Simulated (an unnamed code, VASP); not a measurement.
**One calculation of SiO2, two programs**

File INCAR:

```
SYSTEM = SiO2
  PREC = Accurate
  ENCUT = 600
  EDIFF = 1E-6
  ISMEAR = 0
  SIGMA = 0.1
  LREAL = .False.
  LASPH = .True.
  NELM = 100
  ALGO = Fast
  ISIF = 3
  LWAVE = .False.
  LCHARG = .False.
  GGA = PE
  IBRION = 2
  NSW = 60
  EDIFFG = -0.04
```

KPOINTS

```
regular mesh
0
Gamma
  6 6 4
  0 0 0
```

POSCAR

```
SiO2
1.0
    4.9149661100      0.0000000000      0.0000000000
   -2.4574830500      4.2564854600      0.0000000000
    0.0000000000      0.0000000000      5.4313011200
Si O
3 6
Direct
    0.5310885900      0.5310885900      0.0000000000
    0.0000000000      0.4689114100      0.6666666900
    0.4689114100      0.0000000000      0.3333333400
    0.2692231200      0.4133943000      0.7848910100
    0.5866057300      0.8558288200      0.1182243100
    0.1441711800      0.7307769100      0.4515576400
    0.4133943000      0.2692231200      0.2151090200
    0.7307769100      0.1441711800      0.5484423600
    0.8558288200      0.5866057300      0.8817756800
```

Input for the unnamed code:

```yaml
crystal:
  lattice:
    - [4.914966, 0.0, 0.0]
    - [-2.457483, 4.256485, 0.0]
    - [0.0, 0.0, 5.431301]
  atoms:
    - { symbol: Si, position: [0.531089, 0.531089, 0.0] }
    - { symbol: Si, position: [0.0, 0.468911, 0.666667] }
    - { symbol: Si, position: [0.468911, 0.0, 0.333333] }
    - { symbol: O, position: [0.269223, 0.413394, 0.784891] }
    - { symbol: O, position: [0.586606, 0.855829, 0.118224] }
    - { symbol: O, position: [0.144171, 0.730777, 0.451558] }
    - { symbol: O, position: [0.413394, 0.269223, 0.215109] }
    - { symbol: O, position: [0.730777, 0.144171, 0.548442] }
    - { symbol: O, position: [0.855829, 0.586606, 0.881776] }
basis:
  ecutwfc: 420
kpoints:
  mp_grid: { grid: [6, 6, 4] }
hamiltonian:
  xc: pbe
scf:
  occupations: { method: gaussian, width: 0.1 }
output:
  forces: true
  stress: true
  eigenvalues: true
relax:
  adjacent_minimum: "off"
  f_tol: 0.04
  max_steps: 40
  cell: { stress_tol: 0.4 }
```

The cell comes from a database or a generator and needn't be the stable form of this composition.

Alike in both runs: task relaxation of cell and atoms; functional PBE; k mesh 6 × 6 × 4; occupations gaussian, width 0.1 eV; no spin polarisation.

|  | VASP | unnamed code |
| --- | --- | --- |
| version | VASP 6.6.1 | unnamed code |
| potentials or method | VASP PAW PBE potentials, release 64 (Si, O) | scalar-relativistic, plane waves, PAW |
| plane-wave cutoff (eV) | 600 | 420 |
| valence electrons in the cell | 48 | 48 |

|  | VASP | unnamed code | unnamed code less VASP |
| --- | --- | --- | --- |
| gap on the k mesh at the Fermi level, each at its own relaxed structure (eV) | 5.70 | 5.73 | +0.023 |
| relaxed volume (Å³/atom) | 13.27 | 13.04 | -0.227 |
| relaxed cell length with the largest relative difference (Å) | 5.007 | 4.974 | -0.0328 |
| energy change over the relaxation (meV/atom) | -7 | -7 | +0.6 |

The unnamed code warned: «structure_snapped_to_symmetry».

A k mesh can miss the band edges. A hybrid or GW would open this gap; PBE tends to underestimate it.
